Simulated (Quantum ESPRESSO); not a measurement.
**Si: equation of state with PBE**

Si:

```xyz
4
Lattice="3.8313 0.0000 0.0000 -1.9157 3.3180 0.0000 0.0000 0.0000 6.3326" Properties=species:S:1:pos:R:3 pbc="T T T"
Si    1.9157    1.1060    5.9336
Si    0.0000    2.2120    2.7673
Si    1.9157    1.1060    3.5653
Si    0.0000    2.2120    0.3990
```

This isn't the form of Si at room conditions, which is diamond.

| Item | Value |
| --- | --- |
| Program | Quantum ESPRESSO 7.5 |
| Task | equation of state |
| Functional | PBE |
| Potentials or basis | SSSP 1.3 efficiency PBE |
| Cutoff | 748 eV |
| Density cutoff | 5987 eV |
| k mesh | 8 × 8 × 4 |
| Occupations | fermi-dirac, width 0.05 eV |
| Spin | no spin polarisation |

```
Equilibrium volume                        : 20.44 Å³/atom
Bulk modulus at fixed shape and positions : 89 GPa
Pressure derivative of the bulk modulus   : 4.3
```

Energy against volume, from the lowest point:
```
volume (Å³/atom)  energy (meV/atom)
          18.918              35.63
          19.321              18.48
          19.723               7.21
          20.126               1.22
          20.528               0.00
          20.931               3.08
          21.333              10.03
```

All runs of the series together: 3.6 min on 1 thread of Arm Neoverse V2 (shared host).

Caveat: the cell was scaled at fixed shape and fractional positions, which overstates the stiffness of a crystal with free parameters, most of all of layers and chains.
